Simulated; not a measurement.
Crystal: NiO2.

```
Ni O
1.0
     2.79878    0.00000    0.00000
    -1.39939    2.42382    0.00000
     0.00000    0.00000    4.61827
Ni O
1 2
Direct
  0.00000 0.00000 0.50000
  0.33333 0.66667 0.29396
  0.66667 0.33333 0.70604
```

The cell comes from a database or a generator and needn't be the stable form of this composition.

Program: an electronic-structure code. Alike in all runs: task band structure; potentials or basis built-in PAW; spin collinear, ferromagnetic start; cell as given; smearing fermi-dirac 0.05 eV.

Task: Order these runs on this cell by their band gap on the k mesh, lowest first.
A. level LDA; k mesh 8 × 8 × 5; cutoff (eV) 420; points for each segment of the path 14; mesh quality not flagged
B. level HSE03; k mesh 6 × 6 × 3; cutoff (eV) 420; points for each segment of the path 4; mesh quality coarse
C. level r2SCAN; k mesh 11 × 11 × 6; cutoff (eV) 500; points for each segment of the path 14; mesh quality not flagged
D. level PBEsol0; k mesh 6 × 6 × 3; cutoff (eV) 420; points for each segment of the path 4; mesh quality coarse
E. level BLYP; k mesh 8 × 8 × 5; cutoff (eV) 420; points for each segment of the path 14; mesh quality not flagged

Result: A (0.88 eV), E (1.09 eV), C (1.39 eV), B (2.48 eV), D (3.41 eV).

Caveats: some runs use coarse meshes; the magnetic or orbital state may not be the lowest (some runs); forces of over 1 eV/Å show positions far from the minimum, so gaps and moduli don't describe the material at rest (some runs).

A k mesh can miss the band edges.

Not every run made on this cell is shown here.

Time and hardware: 5 timed runs behind this (inputs of 3 atoms) took 5.1 to 42 s of wall time each (median 15 s), on 2 threads of various AMD EPYC and Arm Neoverse processors, plus one NVIDIA H100 GPU for 2 of the runs. Among them: BLYP band structure, 5.1 s on 2 threads; HSE03 band structure, 42 s on one NVIDIA H100 GPU, with 2 threads. Each time covers all that its run computed. The hosts were shared, and the program was a development build.
